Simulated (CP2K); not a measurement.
Runs of CP2K 2026.2 on SnS. The structure is orthorhombic, space group Pnma (No. 62). Conventional cell: a = 11.200 Å, b = 3.987 Å, c = 4.334 Å, α = 90.00°, β = 90.00°, γ = 90.00°. Around Sn (site symmetry m) lie 3 S at 2.63 to 2.67 Å. S (site symmetry m) has 3 Sn at 2.63 to 2.67 Å as nearest neighbours. 

```tsv
level	cutoff of the non-local correlation (Ry)	gap on the mesh (eV)	pressure (GPa)	largest force (eV/Å)
MS2	-	1.35	4.0	0.26
PBE	-	0.97	3.8	0.30
PBEsol	-	0.90	2.2	0.38
AM05	-	0.90	(b)	0.37
optB88-vdW	300	1.06	4.8	0.28
revPBE	-	1.00	4.4	(a)
LDA	-	0.89	2.0	0.40
```

Alike in all rows: task band structure; potentials or basis POTENTIAL_UZH Sn GTH-PBE-q4, S GTH-PBE-q6; DZVP-MOLOPT-PBE-GTH basis; no spin polarisation; cell as given; k mesh 2 × 5 × 5; smearing fermi-dirac 0.05 eV.

Q: Fill in the values left out.

A: (a) 0.27; (b) 2.5.

Caveats: spin-orbit coupling is left out, which moves the levels of the heavy elements; the mesh misses the band edges, which the band path finds closer together; the basis of atomic orbitals isn't converged, which shifts pressures, moduli and gaps; the potentials were made for another functional, which shifts forces and pressure (some runs).

A k mesh can miss the band edges, and the runs leave out spin-orbit coupling on Sn.

Wall time of the runs with 8 atoms in the input: LDA band structure, 27 s; PBE band structure, 30 s; PBEsol band structure, 30 s; revPBE band structure, 32 s; AM05 band structure, 34 s; optB88-vdW band structure, 41 s; MS2 band structure, 73 s. They ran on one thread of Arm Neoverse V1. Each time covers all that its run computed. The hosts were shared with other jobs, which can slow a run.
